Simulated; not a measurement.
The system is Cu3SbS4.

```
Sb Cu S
1.0
    -2.80337    2.80337    5.38165
     2.80337   -2.80337    5.38165
     2.80337    2.80337   -5.38165
Sb Cu S
1 3 4
Direct
  0.00000 0.00000 0.00000
  0.50000 0.50000 0.00000
  0.75000 0.25000 0.50000
  0.25000 0.75000 0.50000
  0.87469 0.38315 0.00000
  0.12531 0.12531 0.50846
  0.38315 0.87469 0.00000
  0.61685 0.61685 0.49154
```

The cell isn't the ideal one: strained by +4 %.

| Item | Value |
| --- | --- |
| Program | unnamed code |
| Task | relaxation of the atoms |
| Functional | PBE |
| Potentials or basis | built-in PAW |
| Cutoff | 420 eV (not typed: the program's choice for these potentials) |
| k mesh | 5 × 5 × 5 |
| Occupations | fermi-dirac, width 0.05 eV |
| Spin | no spin polarisation |

At the start: volume 21.15 Å³/atom.

**Question.** Where does the relaxation end?

**Answer.** Over 4 steps the energy falls by 13.1 meV/atom; space group I-42m (No. 121, to 0.05 Å).

Step by step:
| step | energy change (eV) | largest force (eV/Å) |
| --- | --- | --- |
| 1 | 0.0000 | 0.5660 |
| 2 | -0.0733 | 0.2894 |
| 3 | -0.1037 | 0.0480 |
| 4 | -0.1044 | 0.0031 |

Final structure:
```yaml
crystal:
  lattice:
    - [-2.80337, 2.80337, 5.38165]
    - [2.80337, -2.80337, 5.38165]
    - [2.80337, 2.80337, -5.38165]
  atoms:
    - { symbol: Sb, position: [0.00000, 0.00000, 0.00000] }
    - { symbol: Cu, position: [0.50000, 0.50000, 0.00000] }
    - { symbol: Cu, position: [0.75000, 0.25000, 0.50000] }
    - { symbol: Cu, position: [0.25000, 0.75000, 0.50000] }
    - { symbol: S, position: [0.86838, 0.39816, 0.00000] }
    - { symbol: S, position: [0.13162, 0.13162, 0.52978] }
    - { symbol: S, position: [0.39816, 0.86838, 0.00000] }
    - { symbol: S, position: [0.60184, 0.60184, 0.47022] }
```

Caveat: the run has no spin polarisation; the thresholds are loose for stress.

The PBE relaxation behind this (8 atoms in its input) needed 26 s of wall time on 4 threads of Arm Neoverse V1, with a peak memory of 0.62 GiB. Launch command: `dft run input.yaml --threads 4 --pin off --max-ram 11264MiB --backend cpu --events-out ev --progress --plain --runs-dir out`. The host was shared, so the time is rough. The program was a development build.
